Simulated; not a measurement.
CuRhO₂ (R-3m) from a database of computed structures was relaxed with 4 functionals, cell and atoms free, the symmetry of the start kept (meshes: PBE 8×8×8, r2SCAN 8×8×8, PBEsol 8×8×8, LDA 8×8×8). Calculated for a static, non-magnetic cell.

The LDA result:
```
Cu Rh O
1.0
     1.52191    0.87868    5.57251
    -1.52191    0.87868    5.57251
     0.00000   -1.75735    5.57251
Cu Rh O
1 1 2
Direct
  0.00000 0.00000 0.00000
  0.50000 0.50000 0.50000
  0.89248 0.89248 0.89248
  0.10752 0.10752 0.10752
```

It is trigonal, R-3m (No. 166); conventional cell a = 3.044 Å, c = 16.718 Å, 11.18 Å³ an atom. Around Cu lie 2 O at 1.80 Å; around Rh lie 6 O at 2.02 Å; around O lie 1 Cu at 1.80 Å and 3 Rh at 2.02 Å.

Q: Order the functionals by the relaxed volume, smallest first.
A. LDA
B. PBE
C. r2SCAN
D. PBEsol

A: A (11.18 Å³/atom), D (11.51 Å³/atom), C (11.70 Å³/atom), B (12.04 Å³/atom).

Q: How does the cell change with PBE?

A: a = 3.122 Å, c = 17.115 Å; the volume differs by +7.7 % from LDA's. Cu has 2 O at 1.85 Å; Rh has 6 O at 2.06 Å; O has 1 Cu at 1.85 Å and 3 Rh at 2.06 Å.

Q: What lattice does PBEsol give?

A: a = 3.071 Å, c = 16.915 Å; the volume differs by +3.0 % from LDA's. Cu has 2 O at 1.82 Å; Rh has 6 O at 2.03 Å; O has 1 Cu at 1.82 Å and 3 Rh at 2.03 Å.

Q: Held at the r2SCAN cell, what mean stress does LDA find, and does its sign point to its own minimum?

A: Yes. LDA -9.35 GPa, and its relaxed volume is -4.4 % from r2SCAN's. Compression counts positive, so a positive stress asks for a larger cell.

Wall times with 4 atoms in the input: LDA single point, 4.4 s; PBE band structure, 5.5 s; LDA relaxation, 14 s; PBEsol relaxation, 17 s; PBE relaxation, 20 s; r2SCAN relaxation, 29 s. They ran on 2 threads of Arm Neoverse V2. Launch command: `dft run input.yaml --threads 2 --pin off --max-ram 2211MiB --backend cpu --events-out ev --progress --plain --runs-dir out`. This isn't a like-for-like benchmark. The hosts were shared, and the program was a development build.
